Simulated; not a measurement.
Crystal: NbW.

```
W Nb
1.0
     1.61743   -2.27363    0.00000
     1.61743    2.27363    0.00000
     0.00000    0.00000    4.59849
W Nb
1 1
Direct
  0.50000 0.50000 0.50000
  0.00000 0.00000 0.00000
```

The cell comes from a database or a generator and needn't be the stable form of this composition.

- Program: an electronic-structure code
- Task: relaxation of cell and atoms
- Functional: HF
- Potentials or basis: built-in PAW
- Cutoff: 420 eV (not typed: the program's choice for these potentials)
- k mesh: 5 × 5 × 3
- Occupations: fermi-dirac, width 0.05 eV
- Spin: no spin polarisation

At the start: volume 16.91 Å³/atom.

Q: How do energy, volume and symmetry change on relaxing?

A: It ends after 6 steps and the volume is 17.53 Å³/atom (+3.7 %); space group Cmmm (No. 65, to 0.05 Å).

Step by step:
```tsv
step	energy change (eV)	largest force (eV/Å)	volume (Å³)
1	0.0000	0.0000	33.82
2	-0.3169	0.0000	36.50
3	-0.3590	0.0000	35.01
4	-0.3679	0.0000	35.04
5	-0.3684	0.0000	35.06
6	-0.3697	0.0000	35.06
```

Final structure:
```cif
data_structure
_symmetry_space_group_name_H-M 'P 1'
_symmetry_Int_Tables_number 1
_cell_length_a 2.7685
_cell_length_b 2.7685
_cell_length_c 4.8040
_cell_angle_alpha 90.000
_cell_angle_beta 90.000
_cell_angle_gamma 107.801
_cell_volume 35.06
loop_
_atom_site_label
_atom_site_type_symbol
_atom_site_fract_x
_atom_site_fract_y
_atom_site_fract_z
_atom_site_occupancy
W1 W 0.50000 0.50000 0.50000 1
Nb1 Nb 0.00000 0.00000 0.00000 1
```

Caveat: the k mesh is coarse (spacing up to 0.48 Å⁻¹), so the values aren't converged, least of all with exact exchange; the plane-wave basis is chosen anew once the cell has moved, so the energies of steps on either side of that aren't comparable; the PAW data sets come from PBE, with cores solved anew for the run's functional, which leaves a small shift of forces and pressure.

Timing: the HF cell relaxation behind this (2 atoms in its input) took 2.7 min (wall time) on one NVIDIA H100 GPU, with 2 threads of AMD EPYC 7R13 (Zen 3). The host was shared, so the time is rough. The program was a development build.
